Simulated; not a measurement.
# Pb on a Ga site in Ga2O3

Computed with a plane-wave PAW code (scalar-relativistic, PAW set soft_2): PBEsol, collinear spin where a state has unpaired electrons to hold, 420 eV cutoff, k-mesh 2×2×2 shifted by half a step.

The relaxed host crystal (Kohn–Sham gap 2.22 eV over the whole zone):

```
Ga O
1.0
     6.13871   -1.52366    0.00364
     6.13871    1.52366    0.00364
    -1.38044    0.00000    5.64415
Ga O
4 6
Direct
  0.34127 0.34127 0.68542
  0.65873 0.65873 0.31458
  0.90948 0.90948 0.20461
  0.09052 0.09052 0.79539
  0.50377 0.50377 0.74407
  0.49623 0.49623 0.25593
  0.82678 0.82678 0.43723
  0.17322 0.17322 0.56277
  0.16527 0.16527 0.10959
  0.83473 0.83473 0.89041
```

Supercell of 40 atoms, rows of the matrix [[1,0,1],[-1,2,0],[-2,2,1]] times the cell vectors; Pb on a Ga site at (0.341, 0.341, 0.685) in fractions of the cell above. Atoms are relaxed at the host's cell; charged cells sit in a uniform background.

Distances from the Pb atom (Å), by shell of the perfect crystal:

| shell | perfect crystal | charge +1 | charge 0 |
| --- | --- | --- | --- |
| 3 O | 1.95 | 2.11 | 2.20 (2.18 to 2.21) |
| 3 O | 2.06 (2.02 to 2.08) | 2.20 (2.18 to 2.21) | 2.32 (2.30 to 2.33) |
| 2 Ga | 3.05 | 3.12 | 3.12 |
| 2 Ga | 3.11 | 3.22 | 3.27 (3.26 to 3.28) |

| charge | moment of the cell (μB) | moment on Pb (μB) | gap of the cell on the mesh (eV) | carriers |
| --- | --- | --- | --- | --- |
| +1 | 0.00 | 0.00 | 2.53 | none in the bands |
| 0 | 0.00 | 0.00 | 0.00 | in a band of the host or near its edge |

On this mesh the host's own supercell has a gap of 3.17 eV.

Problem. What do these numbers say about the valence and the carriers?

Solution. At charge 0 a carrier lies in a band of the host or at its edge (levels aligned by the semicore states), so it isn't shown to be bound to the defect (semilocal functionals spread carriers too far and can miss a bound one), and no level is taken from that state.

No formation energy is given, since the neutral cell holds a carrier in a band.

Relaxed cell at charge +1:

```
Ga2O3 Pb_Ga charge 1
1.0
     4.7583   -1.5237    5.6478
     6.1387    4.5710    0.0036
    -1.3804    6.0946    5.6442
Pb Ga O
1 15 24
Direct
  0.8556 0.8320 0.8402
  0.1048 0.5805 0.5782
  0.5900 0.0884 0.0929
  0.3468 0.3340 0.3373
  0.8998 0.4157 0.4123
  0.1496 0.1691 0.1632
  0.6500 0.6640 0.6582
  0.3925 0.9180 0.9138
  0.0386 0.7848 0.1775
  0.2951 0.5287 0.9216
  0.7830 0.0382 0.4166
  0.5317 0.2875 0.6668
  0.7113 0.4566 0.0862
  0.9675 0.2295 0.8292
  0.4654 0.7163 0.3278
  0.2292 0.9699 0.5708
  0.0152 0.0233 0.7358
  0.2524 0.7576 0.4959
  0.7513 0.2523 0.9951
  0.4935 0.5090 0.2444
  0.7514 0.2391 0.5085
  0.0015 0.9951 0.2572
  0.5037 0.4905 0.7541
  0.2369 0.7481 0.9987
  0.0905 0.5630 0.3486
  0.3398 0.3150 0.1009
  0.8429 0.8104 0.5880
  0.5768 0.0735 0.8532
  0.6490 0.6764 0.9061
  0.9095 0.4403 0.6487
  0.4083 0.9350 0.1504
  0.1604 0.1882 0.3973
  0.4359 0.9024 0.6798
  0.6782 0.6497 0.4286
  0.1789 0.1551 0.9326
  0.9265 0.4051 0.1792
  0.3202 0.3424 0.5694
  0.5668 0.0976 0.3234
  0.0882 0.5710 0.8172
  0.8113 0.8464 0.0943
```

Caveats: at charge 0: bands were filled unevenly over the k points at some point of the run, net starting moment lost, the odd electron ends without a moment, so a state with one unpaired electron may lie lower; semilocal functionals make gaps too small, which shifts levels too; small supercell, so energies and levels can be off by tenths of an eV; only one start was made, so other minima are possible.

At charge +1, with no carriers in the bands, electron counting gives Pb(IV) with an empty 6s shell, one electron short of the neutral donor. The ion is larger than the Ga(III) it replaces, so both oxygen shells move outward, to 2.11 and 2.20 Å, as expected for Pb(IV) among oxide ions.

Adding an electron lengthens the Pb–O distances again, to 2.20 and 2.32 Å. An electron spread evenly over the Ga-derived conduction band would hardly do this. The expansion suggests that the added charge has considerable Pb 6s–O 2p antibonding character, probably mixed with host states, and is thus partway towards Pb(III). The relativistically stabilised 6s shell makes such electron capture plausible, and Pb a less obvious shallow donor than Si or Sn. The smaller mesh gap at charge +1, 2.53 against 3.17 eV, would fit an empty Pb-derived state, but it still exceeds the host's full-zone gap of 2.22 eV and so doesn't establish a level below the conduction-band minimum.

Time and hardware: 6 of the runs behind this took 6.2 s to 3.6 min of wall time each (median 33 s), on 8 threads of Arm Neoverse V2. Of these: PBEsol single point (40 atoms), 6.2 s; PBEsol cell relaxation (10 atoms), 14 s; PBEsol relaxation (2 runs, 40 atoms), 52 s to 2 min each; PBEsol phonon run, 3.6 min. Launch command: `dft run input.yaml --threads 8 --pin off --max-ram 16384MiB --backend cpu --events-out ev --progress --plain --runs-dir out`. Each time covers all that its run computed. The machines were shared with other jobs. The program was a development build.
